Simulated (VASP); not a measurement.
# ZnO: energy and pressure at two fixed cells

ZnO, P1 (no. 1), 4 atoms in the cell. RVV10; PAW potentials Zn, O (PBE set).

The cell is changed on purpose: last atom moved by 0.05 Å along a1+a2+a3.

Second cell: the original cell, with no atom moved and no strain, at 1.03 times its volume.

## Input

INCAR:
```
SYSTEM = ZnO
ADDGRID = .TRUE.
ALGO = Normal
BPARAM = 6.3
CPARAM = 0.0093
EDIFF = 1E-8
ENCUT = 800
GGA = ML
GGA_COMPAT = .FALSE.
ISIF = 2
ISMEAR = 0
IVDW_NL = 2
KPAR = 4
LASPH = .TRUE.
LCHARG = .FALSE.
LREAL = .FALSE.
LUSE_VDW = .TRUE.
LWAVE = .FALSE.
NBANDS = 26
NELM = 150
PREC = Accurate
SIGMA = 0.02
```

KPOINTS:
```
Automatic mesh
0
Gamma
  11 11 6
  0 0 0
```

POSCAR.step1:
```
ZnO
1.0
    3.2814814587      0.0000000000      0.0000000000
   -1.6407407294      2.8418463053      0.0000000000
    0.0000000000      0.0000000000      5.2572540255
Zn O
2 2
Direct
    0.6666666667      0.3333333333      0.0000000000
    0.3333333333      0.6666666667      0.5000000000
    0.3333333333      0.6666666667      0.8790100000
    0.6666666667      0.3333333333      0.3790100000
```

POSCAR.step2:
```
ZnO
1.0
    3.2493080000      0.0000000000      0.0000000000
   -1.6246540000      2.8139832727      0.0000000000
    0.0000000000      0.0000000000      5.2057090000
Zn O
2 2
Direct
    0.6666666700      0.3333333300      0.0000000000
    0.3333333300      0.6666666700      0.5000000000
    0.3333333300      0.6666666700      0.8790100000
    0.6748145500      0.3414812200      0.3871578800
```

Commands (each step's output is kept before the next begins):
```
cat potpaw_PBE.64/Zn/POTCAR potpaw_PBE.64/O/POTCAR > POTCAR
cp POSCAR.step1 POSCAR
mpirun -np 4 vasp_std > vasp.out
rm WAVECAR CHG
cp POSCAR.step2 POSCAR
mpirun -np 4 vasp_std > vasp.out
```

## Result

- Energy of the cell in POSCAR.step1 less that of the cell in POSCAR.step2 (eV/atom): -0.0136
- Pressure on the cell in POSCAR.step2 (GPa): 7.1
- Gap of the cell in POSCAR.step2 on the mesh (eV): 0.65

POSCAR.step1 is the original cell, with no atom moved and no strain, at 1.03 times its volume, so the energy difference holds the displacement or strain as well as the volume; POSCAR.step2 is the given cell with its last atom moved by 0.05 A along a1+a2+a3, and the other values belong to it.

Limits: One atom is displaced by 0.05 Å on purpose; pressure, forces and gap belong to that cell (POSCAR.step2), and the energy difference is that of POSCAR.step1 less this one, displacement or strain included; the gap is that of the mesh's own k points, so odd and even meshes can disagree.

VASP 6.6.1 took 328 s on 4 cores (Intel Xeon Platinum 8559C (Emerald Rapids)), a shared host.
